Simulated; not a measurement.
Wanted: the native input for a run.

- Task: single point
- Functional: PBE
- Potentials or basis: built-in PAW
- Cutoff: 420 eV (not typed: the program's choice for these potentials)
- k mesh: 8 × 8 × 5
- Occupations: fermi-dirac, width 0.05 eV
- Spin: collinear spin, ferromagnetic start
- Starting moments: [5.0, 0.0, 0.0, 0.0, 0.0] μB
- Fixed moment: 5 μB

Crystal: MnH2O2 (Pyrochroite).

```xyz
5
Lattice="3.2500 0.0000 0.0000 -1.6250 2.8146 0.0000 0.0000 0.0000 4.4800" Properties=species:S:1:pos:R:3 pbc="T T T"
Mn    0.0000    0.0000    0.0000
O     1.6250    0.9382    3.4675
O     0.0000    1.8764    1.0125
H     1.6250    0.9382    2.4819
H     0.0000    1.8764    1.9981
```

The input as run:

input.yaml

```yaml
crystal:
  lattice:
    - [3.25, 0.0, 0.0]
    - [-1.625, 2.8145825623, 0.0]
    - [0.0, 0.0, 4.48]
  atoms:
    - { symbol: Mn, position: [0.0, 0.0, 0.0], spin: 5.0 }
    - { symbol: O, position: [0.6666666667, 0.3333333333, 0.774] }
    - { symbol: O, position: [0.3333333333, 0.6666666667, 0.226] }
    - { symbol: H, position: [0.6666666667, 0.3333333333, 0.554] }
    - { symbol: H, position: [0.3333333333, 0.6666666667, 0.446] }
hamiltonian:
  xc: pbe
  pseudopotentials: { kind: paw }
magnetization:
  spin_polarized: true
  initial_magnetization: 5.0
  spin_locking: { lock_magnetization: hard }
kpoints:
  mp_grid: { grid: [8, 8, 5] }
scf:
  occupations: { method: fermi_dirac, width: 0.05 }
  lower_state_search: "off"
output:
  forces: true
  stress: true
  eigenvalues: true
  write_density: true
  write_potential: true
  elf: true
  volumetric_format: npy
```

Potentials or basis: built-in PAW.

Run with:

```sh
$ dft run input.yaml --threads 2 --pin off --max-ram 5632MiB --backend cpu --events-out ev --progress --plain --runs-dir out
```

Results of the run:

The pressure is 10.9 GPa, the largest force is 1.324 eV/Å and the net moment is 5.00 μB per cell. The absolute moment is 5.00 μB per cell and the site moments are Mn +4.11; O +0.05; H +0.01 μB.

Caveat: the pressure holds a Pulay correction of +0.8 GPa for the finite cutoff; the total moment is fixed, so each spin has its own Fermi level; a cell with one magnetic atom can't hold antiferromagnetic order, which such compounds often take; forces of over 1 eV/Å show positions far from the minimum, so gaps and moduli don't describe the material at rest; the thresholds are loose for stress.

It took 3.7 s on 2 threads of Intel(R) Xeon(R) Platinum 8259CL CPU @ 2.50GHz (Skylake/Cascade Lake) (shared host), peak memory 0.4 GiB.
